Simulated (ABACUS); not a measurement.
Crystal: ScIn3.

```xyz
4
Lattice="4.4600 0.0000 0.0000 0.0000 4.4600 0.0000 0.0000 0.0000 4.4600" Properties=species:S:1:pos:R:3 pbc="T T T"
In    2.2504    2.2018   -0.0511
In    2.2598    0.0068    2.2340
In   -0.0065    2.2792    2.2441
Sc   -0.0056   -0.0170    0.0763
```

The cell isn't the ideal one: atoms moved at random, drawn with an rms of 0.05 Å.

A run of ABACUS 3.10.1 on this cell left the log below. Logs are shortened: lines on timing, memory, paths and dates and some standing lists are left out, and cuts for length are marked.

```text
ABACUS v3.10.1

               Atomic-orbital Based Ab-initio Computation at UStc

 ------------------------------------------------------------------------------------

 READING GENERAL INFORMATION
                           global_out_dir = OUT.ScIn3/
                           global_in_card = INPUT
                               pseudo_dir = ./
                              orbital_dir =
                                    DSIZE = 4
                                    GSIZE = 1

 READING UNITCELL INFORMATION
                                    ntype = 2
                  lattice constant (Bohr) = 1.88973
              lattice constant (Angstrom) = 1

 READING ATOM TYPE 1
                               atom label = In
                      L=0, number of zeta = 1
                      L=1, number of zeta = 1
                      L=2, number of zeta = 1
             number of atom for this type = 3

 READING ATOM TYPE 2
                               atom label = Sc
                      L=0, number of zeta = 1
                      L=1, number of zeta = 1
                      L=2, number of zeta = 1
             number of atom for this type = 1

                        TOTAL ATOM NUMBER = 4
DIRECT COORDINATES
    atom                   x                   y                   z     mag                  vx                  vy                  vz
taud_In1            0.5045800000        0.4936870000        0.9885360000  0.0000        0.0000000000        0.0000000000        0.0000000000
taud_In2            0.5066920000        0.0015290000        0.5008960000  0.0000        0.0000000000        0.0000000000        0.0000000000
taud_In3            0.9985400000        0.5110280000        0.5031720000  0.0000        0.0000000000        0.0000000000        0.0000000000
taud_Sc1            0.9987440000        0.9961850000        0.0171150000  0.0000        0.0000000000        0.0000000000        0.0000000000

                          Volume (Bohr^3) = 598.689
                             Volume (A^3) = 88.7164

[... 243 lines left out ...]
----------------------------------------------------------
 E_KohnSham     -495.5659259157      -6742.5203270992
 E_Harris       -498.5521682151      -6783.1502379800
 E_Fermi        0.9268978469         12.6110921818
----------------------------------------------------------
[... 75 lines left out ...]
 Density error is 7.95359168086e-10
                          Error Threshold = 1.02734715943e-10
----------------------------------------------------------
     Energy           Rydberg                 eV
----------------------------------------------------------
 E_KohnSham     -495.5910205695      -6742.8617573806
 E_KS(sigma->0) -495.5907299166      -6742.8578028444
 E_Harris       -495.5908693900      -6742.8597004783
 E_band         -9.4961647221        -129.2019493666
 E_one_elec     -113.2063344524      -1540.2511982463
 E_Hartree      94.9647811285        1292.0621326705
 E_xc           -136.6786219874      -1859.6080538164
 E_Ewald        -340.6702639524      -4635.0567289160
 E_entropy(-TS) -0.0005813059        -0.0079090724
 E_descf        0.0000000000         0.0000000000
 E_exx          0.0000000000         0.0000000000
 E_Fermi        0.9260012915         12.5988939199
----------------------------------------------------------

 charge density convergence is achieved
 final etot is -6742.8617574 eV
 EFERMI = 12.59889392 eV

 STATE ENERGY(eV) AND OCCUPATIONS    NSPIN == 1
 1/28 kpoint (Cartesian) = 0.0000 0.0000 0.0000 (7123 pws)
       1       -37.2990     0.00925926
       2       -15.9501     0.00925926
       3       -15.9489     0.00925926
       4       -15.9485     0.00925926
       5       -2.55966     0.00925926
       6       -2.53891     0.00925926
[... 182 lines left out ...]
      29        14.7181    7.24775e-21
      30        15.4159    6.30148e-27

[... levels at 22 further k points ...]

------------------------------------------------------------------------------------------
 TOTAL-FORCE (eV/Angstrom)
------------------------------------------------------------------------------------------
                       In1        -0.1449542896         0.0562672886         0.2762697764
                       In2        -0.1801726333         0.0253829172         0.0412273457
                       In3         0.1642237372        -0.2213019594         0.0074373483
                       Sc1         0.1609031856         0.1396517536        -0.3249344704
------------------------------------------------------------------------------------------

----------------------------------------------------------------
 TOTAL-STRESS (KBAR)
----------------------------------------------------------------
        35.0137545616        -0.3947029111        -0.9890802453
        -0.3947029111        35.2261346698        -0.8350546242
        -0.9890802453        -0.8350546242        36.1799490872
----------------------------------------------------------------
 TOTAL-PRESSURE: 35.473279 KBAR

 --------------------------------------------
 !FINAL_ETOT_IS -6742.8617573805649954 eV
 --------------------------------------------
```

**Question.** Write the input and the command behind it.

**Answer.** Single point with PBE, no spin polarisation. The files as run (others can give the same):

INPUT
```
INPUT_PARAMETERS
suffix              ScIn3
calculation         scf
basis_type          pw
pseudo_dir          ./
symmetry            1
dft_functional      pbe
ecutwfc             79
pseudo_rcut         10
nspin               1
nbands              30
ks_solver           dav
smearing_method     fd
smearing_sigma      0.00367493
scf_thr             1e-08
scf_nmax            100
mixing_type         broyden
mixing_beta         0.7
cal_force           1
cal_stress          1
kpar                4
```

STRU
```
ATOMIC_SPECIES
In 114.8180 In.upf
Sc 44.9559 Sc.upf

LATTICE_CONSTANT
1.8897261246

LATTICE_VECTORS
4.4600000000 0.0000000000 0.0000000000
0.0000000000 4.4600000000 0.0000000000
0.0000000000 0.0000000000 4.4600000000

ATOMIC_POSITIONS
Direct

In
0.0
3
0.5045800000 0.4936870000 -0.0114640000 1 1 1
0.5066920000 0.0015290000 0.5008960000 1 1 1
-0.0014600000 0.5110280000 0.5031720000 1 1 1

Sc
0.0
1
-0.0012560000 -0.0038150000 0.0171150000 1 1 1
```

KPT
```
K_POINTS
0
Gamma
6 6 6 0 0 0
```

Potentials or basis: PseudoDojo NC SR 0.4.1 PBE standard, plane waves.
Launch:
```sh
$ OMP_NUM_THREADS=1 mpirun -np 4 abacus > log
```

Caveat: there are fewer bands than atomic start orbitals, so a level may be missed at k points of high symmetry.

Timing: the PBE single point behind this (4 atoms in its input) took 82 s of wall time on 4 MPI ranks of Intel Xeon 6975P-C (Granite Rapids). The host was shared, so the time is rough.
